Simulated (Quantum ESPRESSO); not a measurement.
The system is TiAu.

```
Au Ti
1.0
     2.98648    0.00000    0.00000
    -1.49324    2.58636    0.00000
     0.00000    0.00000    4.55402
Au Ti
1 1
Direct
  0.33333 0.66667 0.50000
  0.00000 0.00000 0.00000
```

Measurements of this composition are mostly on another form, of space group No. 51.

Base run:

- Program: Quantum ESPRESSO 7.5
- Functional: r2SCAN
- Potentials or basis: SG15 PBE 1.2
- Cutoff: 952 eV
- Density cutoff: 3810 eV
- k mesh: 8 × 8 × 4
- Occupations: fermi-dirac, width 0.05 eV
- Spin: no spin polarisation

Its results: band gap on the k mesh none (metal or under the smearing width); pressure -3.8 GPa.

Question: After a change of settings the same cell gave: band gap on the k mesh none (metal or under the smearing width); pressure -5.6 GPa. Which change was it?
A. functional from r2SCAN to LDA; k mesh from 8 × 8 × 4 to 10 × 10 × 6
B. functional from r2SCAN to PBEsol; k mesh from 8 × 8 × 4 to 10 × 10 × 6
C. functional from r2SCAN to SCAN

Answer: C.

Caveats: the potentials were made for another functional, which shifts forces and pressure; spin-orbit coupling is left out, which moves the levels of the heavy elements.

Wall times with 2 atoms in the input: PBEsol band structure, 71 s; LDA band structure, 73 s; r2SCAN band structure, 6 min; SCAN band structure, 6.3 min. They ran on 2 MPI ranks of Intel Xeon at 2.5 GHz (Skylake/Cascade Lake). The times give a sense of scale, and aren't a controlled comparison. The hosts were shared, so the times are rough.
